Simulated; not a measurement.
## SrFe2As2 under changes of volume

One of the cells (18.545 Å³/atom); the others are scaled copies at fixed shape and fractional positions:

```xyz
5
Lattice="0.0000 2.7704 6.1070 2.7402 0.0000 6.1070 2.7402 2.7704 0.0000" Properties=species:S:1:pos:R:3 pbc="T T T"
Sr    0.0000    0.0000    0.0000
As    2.7402    2.7704    7.8023
As    2.7402    2.7704    4.4117
Fe    1.3701    1.3852    3.0535
Fe    4.1104    4.1556    9.1605
```

- Program: an electronic-structure code
- Functional: PBEsol
- Potentials or basis: all-electron LAPW, scalar-relativistic
- Cutoff: 338 eV (chosen from the basis error)
- Basis error allowed: 0.001 eV/atom
- k mesh: 7 × 7 × 7
- Occupations: fermi-dirac, width 0.05 eV
- Spin: collinear spin, ferromagnetic start
- Starting moments: [0.0, 0.0, 0.0, 3.0, 3.0] μB

```csv
volume (Å³/atom),energy over the lowest point (meV/atom),pressure (GPa),largest force (eV/Å)
17.788,0.00,-3.7,1.143
18.166,5.49,-3.3,1.006
18.545,?,?,?
18.923,26.63,-5.6,1.027
19.302,41.14,-6.6,1.049
```

Question: What does the run at 18.545 Å³/atom give?

Answer: Energy over the lowest point 14.71 meV/atom; pressure -4.5 GPa; largest force 1.011 eV/Å.

Worked out: A Birch-Murnaghan fit of order 2 (a polynomial in V^(-2/3)) to the other rows has its minimum at 17.41 Å³/atom, just outside them, with B0 = V·E''(V) = 80 GPa at fixed shape and positions, which overstates the stiffness. It gives 14.58 meV/atom at 18.545 Å³/atom, against the run's 14.71, and -dE/dV = -4.5 GPa, against -4.5.

Energies are extrapolated to zero smearing.

Caveats: forces of over 1 eV/Å show positions far from the minimum, so gaps and moduli don't describe the material at rest; the starting moments weren't kept (some runs).

Timing: 5 timed runs behind this (PBEsol single point; inputs of 5 atoms) took 2.6 to 11 min of wall time each (median 9.9 min), on 4 threads of Intel Xeon Platinum 8488C (Sapphire Rapids). Launch command: `dft run input.yaml --threads 4 --pin off --max-ram 14336MiB --backend cpu --events-out ev --progress --plain --runs-dir out`. The hosts were shared with other jobs. The program was a development build.
